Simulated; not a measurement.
Cu2O (Pn-3m) from a database of computed structures, relaxed with r2SCAN. The symmetry is Pn-3m (No. 224, cubic); a = 4.246 Å in the conventional setting, 12.76 Å³ an atom. Cu has 2 O at 1.84 Å; O has 4 Cu at 1.84 Å.

The axes x, y and z are those of this cell:
```
Cu O
1.0
     4.24608    0.00000    0.00000
     0.00000    4.24608    0.00000
     0.00000    0.00000    4.24608
Cu O
4 2
Direct
  0.25000 0.25000 0.75000
  0.75000 0.25000 0.25000
  0.25000 0.75000 0.25000
  0.75000 0.75000 0.75000
  0.50000 0.50000 0.50000
  0.00000 0.00000 0.00000
```

Unstrained: With PBE the gap is 0.556 eV and direct, at Γ. With r2SCAN the gap is 0.794 eV and direct, at Γ. With HSE06 the gap is 2.033 eV and direct, at Γ. Meshes: PBE 6×6×6, r2SCAN 6×6×6, HSE06 4×4×4. Strains are changes of length per length. After each strain the atoms were relaxed again with r2SCAN within the symmetry that the strain leaves, so tilts or polar shifts that break it weren't tested; points keep the names that they have in the unstrained zone. No spin polarisation and no zero-point or thermal motion.

Task: For epitaxial -4.0 % in the xy plane, how far does the free direction move, and what happens to the gap?

Result: The normal strain at zero normal stress is +6.98 %, 1.75 of the in-plane strain with the sign turned. PBE: the gap goes from 0.556 to 0.465 eV (-0.091 eV); with r2SCAN the top three valence levels at Γ, degenerate before, become 2+1 from the top over 331 meV. r2SCAN: the gap goes from 0.794 to 0.700 eV (-0.094 eV). HSE06: the gap goes from 2.033 to 1.845 eV (-0.188 eV).

Task: For epitaxial +4.0 % in the xy plane, how far does the free direction move, and what happens to the gap?

Result: The normal strain at zero normal stress is -6.98 %, 1.75 of the in-plane strain with the sign turned. PBE: the gap goes from 0.556 to 0.372 eV (-0.184 eV); with r2SCAN the top three valence levels at Γ, degenerate before, become 1+2 from the top over 240 meV. r2SCAN: the gap goes from 0.794 to 0.604 eV (-0.190 eV). HSE06: the gap goes from 2.033 to 1.770 eV (-0.263 eV).

Task: Estimate what epitaxial +3.0 % in the xy plane, free normal strain -5.24 % does to the gap.

Result: PBE: the gap goes from 0.556 to 0.414 eV (-0.142 eV); with r2SCAN the top three valence levels at Γ, degenerate before, become 1+2 from the top over 189 meV. r2SCAN: the gap goes from 0.794 to 0.647 eV (-0.147 eV). HSE06: the gap goes from 2.033 to 1.856 eV (-0.177 eV). The r2SCAN energy rises by 3.5 meV an atom.

Task: Estimate what epitaxial +1.0 % in the xy plane, free normal strain -1.76 % does to the gap.

Result: PBE: the gap goes from 0.556 to 0.506 eV (-0.050 eV); with r2SCAN the top three valence levels at Γ, degenerate before, become 1+2 from the top over 69 meV. r2SCAN: the gap goes from 0.794 to 0.742 eV (-0.052 eV). HSE06: the gap goes from 2.033 to 1.970 eV (-0.063 eV). The r2SCAN energy rises by 0.4 meV an atom.

Task: For epitaxial +2.0 % in the xy plane, how far does the free direction move, and what happens to the gap?

Result: The normal strain at zero normal stress is -3.50 %, 1.75 of the in-plane strain with the sign turned. PBE: the gap goes from 0.556 to 0.458 eV (-0.098 eV); with r2SCAN the top three valence levels at Γ, degenerate before, become 1+2 from the top over 132 meV. r2SCAN: the gap goes from 0.794 to 0.693 eV (-0.101 eV). HSE06: the gap goes from 2.033 to 1.911 eV (-0.122 eV).

Task: Apply epitaxial -3.0 % in the xy plane, free normal strain +5.23 %. How far does the gap move, against the unstrained cell?

Result: PBE: the gap goes from 0.556 to 0.492 eV (-0.064 eV); with r2SCAN the top three valence levels at Γ, degenerate before, become 2+1 from the top over 240 meV. r2SCAN: the gap goes from 0.794 to 0.728 eV (-0.066 eV). HSE06: the gap goes from 2.033 to 1.955 eV (-0.078 eV). The r2SCAN energy rises by 3.5 meV an atom.

Task: For epitaxial -2.0 % in the xy plane, how far does the free direction move, and what happens to the gap?

Result: The normal strain at zero normal stress is +3.49 %, 1.74 of the in-plane strain with the sign turned. PBE: the gap goes from 0.556 to 0.516 eV (-0.040 eV); with r2SCAN the top three valence levels at Γ, degenerate before, become 2+1 from the top over 154 meV. r2SCAN: the gap goes from 0.794 to 0.753 eV (-0.041 eV). HSE06: the gap goes from 2.033 to 1.984 eV (-0.049 eV).

Task: Estimate what epitaxial -1.0 % in the xy plane, free normal strain +1.73 % does to the gap.

Result: PBE: the gap goes from 0.556 to 0.538 eV (-0.018 eV); with r2SCAN the top three valence levels at Γ, degenerate before, become 2+1 from the top over 74 meV. r2SCAN: the gap goes from 0.794 to 0.775 eV (-0.019 eV). HSE06: the gap goes from 2.033 to 2.010 eV (-0.023 eV). The r2SCAN energy rises by 0.4 meV an atom.

The meshes of the hybrids are coarse, so their gaps aren't converged to the digits shown.

The splittings at Γ are without spin-orbit coupling, which regroups them where it is of like size or larger.

Wall times with 6 atoms in the input: PBE single point (9 runs), 2.1 to 4.1 s each on 2 threads; r2SCAN single point (9 runs), 4.4 to 8.4 s each on 2 threads; HSE06 single point (9 runs), 21 to 28 s each on one NVIDIA H100 GPU, with 2 threads. They ran on 2 threads of AMD EPYC 7R13 (Zen 3), plus one NVIDIA H100 GPU for 9 of the runs. The times give a sense of scale, and aren't a controlled comparison. The hosts were shared with other jobs. The program was a development build.
